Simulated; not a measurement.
# Au under changes of volume

One of the cells (18.207 Å³/atom); the others are scaled copies at fixed shape and fractional positions:

```
Au
1.0
    -1.65727    1.65727    1.65727
     1.65727   -1.65727    1.65727
     1.65727    1.65727   -1.65727
Au
1
Direct
  0.00000 0.00000 0.00000
```

This isn't the form of Au at room conditions, which is fcc.

```yaml
Program: an electronic-structure code
Functional: r2SCAN
Potentials_or_basis: all-electron LAPW, scalar-relativistic
Cutoff: 251 eV (chosen from the basis error)
Basis_error_allowed: 0.001 eV/atom
k_mesh: 11 × 11 × 11
Occupations: fermi-dirac, width 0.05 eV
Spin: no spin polarisation
```

```csv
volume (Å³/atom),energy over the lowest point (meV/atom),pressure (GPa)
17.115,?,?
17.479,0.18,1.6
17.843,0.00,-1.5
18.207,6.36,-4.2
18.571,18.46,-6.5
18.935,35.53,-8.5
19.299,56.92,-10.3
```

Question: What does the run at 17.115 Å³/atom give?

Answer: Energy over the lowest point 7.75 meV/atom; pressure 5.1 GPa.

Worked out: A Birch-Murnaghan fit of order 3 (a polynomial in V^(-2/3)) to the other rows has its minimum at 17.67 Å³/atom with B0 = V·E''(V) = 149 GPa and B' = 5.6. It gives 7.89 meV/atom at 17.115 Å³/atom, against the run's 7.75, and -dE/dV = 5.2 GPa, against 5.1.

Energies are extrapolated to zero smearing.

Run times: 7 timed runs behind this (r2SCAN single point) took 8.8 to 10 s of wall time each (median 9.7 s), on one thread of Arm Neoverse V2. Launch command: `dft run input.yaml --threads 1 --pin off --max-ram 3072MiB --backend cpu --events-out ev --progress --plain --runs-dir out`. The hosts were shared with other jobs. The program was a development build.
